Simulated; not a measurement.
# NiO2 under changes of volume

One of the cells (10.348 Å³/atom); the others are scaled copies at fixed shape and fractional positions:

```
Ni O
1.0
     2.43770   -1.40705    0.00000
     2.43770    1.40705    0.00000
    -1.60732    0.00000    4.52531
Ni O
1 2
Direct
  0.00000 0.00000 0.00000
  0.26200 0.26200 0.76900
  0.73800 0.73800 0.23100
```

- Program: an electronic-structure code
- Functional: LDA
- Potentials or basis: built-in PAW
- Cutoff: 420 eV (not typed: the program's choice for these potentials)
- k mesh: 11 × 11 × 6
- Occupations: fermi-dirac, width 0.05 eV
- Spin: collinear spin, ferromagnetic start
- Starting moments: [1.0, 0.0, 0.0] μB

```csv
volume (Å³/atom),energy over the lowest point (meV/atom),pressure (GPa),gap on the mesh (eV),largest force (eV/Å)
9.727,0.00,-14.5,0.66,1.854
9.934,21.08,-18.0,0.64,2.068
10.141,46.42,-21.1,0.62,2.263
10.348,75.51,-23.9,0.60,2.441
10.555,?,?,?,?
10.762,143.27,-28.4,0.57,2.750
10.969,181.14,-30.2,0.56,2.884
```

What does the run at 10.555 Å³/atom give?

Energy over the lowest point 107.99 meV/atom; pressure -26.3 GPa; gap on the mesh 0.59 eV; largest force 2.603 eV/Å.

Worked out: A Birch-Murnaghan fit of order 3 (a polynomial in V^(-2/3)) to the other rows has no minimum within the range. It gives 107.93 meV/atom at 10.555 Å³/atom, against the run's 107.99, and -dE/dV = -26.3 GPa, against -26.3. A straight line through the other rows of the gap, of slope -0.843 eV per unit of ln V, gives 0.59 eV, against the run's 0.59.

Energies are extrapolated to zero smearing.

Caveats: odd divisions of the mesh miss points on the zone boundary, where band edges often lie, so the gap on the mesh can be too wide; the PAW data sets come from PBE, with cores solved anew for the run's functional, which leaves a small shift of forces and pressure; forces of over 1 eV/Å show positions far from the minimum, so gaps and moduli don't describe the material at rest; the starting moments weren't kept.

A mesh can miss the band edges.

Timing: 7 timed runs behind this (LDA single point; inputs of 3 atoms) took 7.6 to 11 s of wall time each (median 10 s), on 2 threads of Intel Xeon Platinum 8375C (Ice Lake). Launch command: `dft run input.yaml --threads 2 --pin off --max-ram 5632MiB --backend cpu --events-out ev --progress --plain --runs-dir out`. The hosts were shared, so the times are rough. The program was a development build.
